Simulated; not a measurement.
Input and command of a calculation (plane waves; scalar-relativistic PAW potentials unless the input names others):

```yaml
crystal:
  lattice:
    - [0.0, 1.43798837, 1.43798837]
    - [1.43798837, 0.0, 1.43798837]
    - [1.43798837, 1.43798837, 0.0]
  atoms:
    - { symbol: Mg, position: [0.0, 0.0, 0.0] }
    - { symbol: Se, position: [0.5, 0.5, 0.5] }
basis:
  ecutwfc: 420
kpoints:
  mp_grid: { grid: [8, 8, 8] }
hamiltonian:
  xc: lda
scf:
  occupations: { method: gaussian, width: 0.02 }
  max_iter: 80
output:
  forces: true
  eigenvalues: true
  stress: true
```

```bash
dft run input.yaml --threads 1 --pin off --max-ram 1331MiB --backend cpu --events-out ev --progress --plain --runs-dir out
```

Abridged log:
```
Basis set: ecut = 420 eV, 113 PW (Γ)
Bands: 17, of which v1, the nominal top of the filled ones, is band 13 counted from 1 (12 counted from 0)
Symmetry: 48 space group operations
k-points: 29 of 512
SCF iter   1: F=—  HF=-7270.279292 eV  |F-HF|=—  |Δ(HF+E_count)|=         —  Δρ=2.73e0  dr2=2.56e2  ethr=1.77e-3  ⟨swp⟩=13.3  Hψ=4009  notcnv=0
SCF iter   2: F=—  HF=-7308.444791 eV  |F-HF|=—  |Δ(HF+E_count)|=    3.82e1  Δρ=2.70e0  dr2=2.04e2  ethr=1.77e-3  ⟨swp⟩=10.0  Hψ=3093  notcnv=0  defer=6
SCF iter   3: F=—  HF=-7191.823097 eV  |F-HF|=—  |Δ(HF+E_count)|=    1.17e2  Δρ=1.02e0  dr2=2.51e1  ethr=1.77e-3  ⟨swp⟩=8.9  Hψ=2746  notcnv=0  defer=9
SCF iter   4: F=—  HF=-7177.384071 eV  |F-HF|=—  |Δ(HF+E_count)|=    1.44e1  Δρ=3.59e-1  dr2=2.88e0  ethr=1.77e-3  ⟨swp⟩=6.8  Hψ=1960  notcnv=0  defer=8
SCF iter   5: F=—  HF=-7175.727306 eV  |F-HF|=—  |Δ(HF+E_count)|=    1.66e0  Δρ=2.13e-2  dr2=5.48e-3  ethr=1.77e-3  ⟨swp⟩=6.8  Hψ=1641  notcnv=0  defer=6
SCF iter   6: F=—  HF=-7175.742027 eV  |F-HF|=—  |Δ(HF+E_count)|=   1.47e-2  Δρ=8.82e-3  dr2=1.81e-3  ethr=2.11e-5  ⟨swp⟩=5.8  Hψ=1535  notcnv=0  defer=8
SCF iter   7: F=—  HF=-7175.743297 eV  |F-HF|=—  |Δ(HF+E_count)|=   1.27e-3  Δρ=1.88e-3  dr2=5.23e-5  ethr=6.95e-6  ⟨swp⟩=3.3  Hψ=1097  notcnv=0  defer=6
SCF iter   8: F=—  HF=-7175.743317 eV  |F-HF|=—  |Δ(HF+E_count)|=   1.98e-5  Δρ=9.03e-4  dr2=2.01e-5  ethr=2.01e-7  ⟨swp⟩=2.8  Hψ=1038  notcnv=0  defer=6
SCF iter   9: F=—  HF=-7175.743304 eV  |F-HF|=—  |Δ(HF+E_count)|=   1.25e-5  Δρ=2.15e-4  dr2=1.16e-6  ethr=7.75e-8  ⟨swp⟩=2.2  Hψ=883  notcnv=0  defer=5
SCF iter  10: F=-7175.743303 eV  HF=-7175.743303 eV  |F-HF|=3.65e-10  |Δ(HF+E_count)|=   8.12e-7  Δρ=4.19e-6  dr2=5.30e-10  ethr=3.85e-10  ⟨swp⟩=11.6  Hψ=4422  notcnv=0
the search or the solves at the SCF's close seem to have found levels that the self-consistency loop had missed (the run counts 1). By its estimate they hold under 1e-12 electrons; where the run keeps them, the occupations were computed again with them
Error: refused after 10 iterations: one_centre_occupation = 5.34e0 (threshold 2.00e0); read on the Mg atom at site 0 (counted from 0), in its partial waves of l = 2. The loop had accepted its state. The figure is how many electrons the atom's PAW partial-wave expansion lays in one spin orbital inside its sphere. Of a state that the partial waves describe, at an atom whose sphere does not reach far into another's, it is at most what a level can hold: about one, and more with the corrected tetrahedra; the threshold leaves room over one. Most likely the run has filled a ghost state, a level that  ...
```

Q: The run was meant for a cell not far from equilibrium. What is wrong with this input?

A: The fault is a lattice far too small (lattice vectors times 0.529). Setting it back cures it. The SCF loop closed, but the program refused the state that it reached. A reference run of the cell with lattice vectors 0.0000 2.7174 2.7174; 2.7174 0.0000 2.7174; 2.7174 2.7174 0.0000 Å and the atoms in their places converged with pressure -1.58 GPa, largest force 0.000 eV/Å, gap on the mesh 1.68 eV.

Run times: of two timed runs behind this (inputs of 2 atoms; 1 unconverged or failed), the shorter lasted 2.7 s of wall time and the longer 3.3 s, on one thread (processor not recorded). The program was a development build.
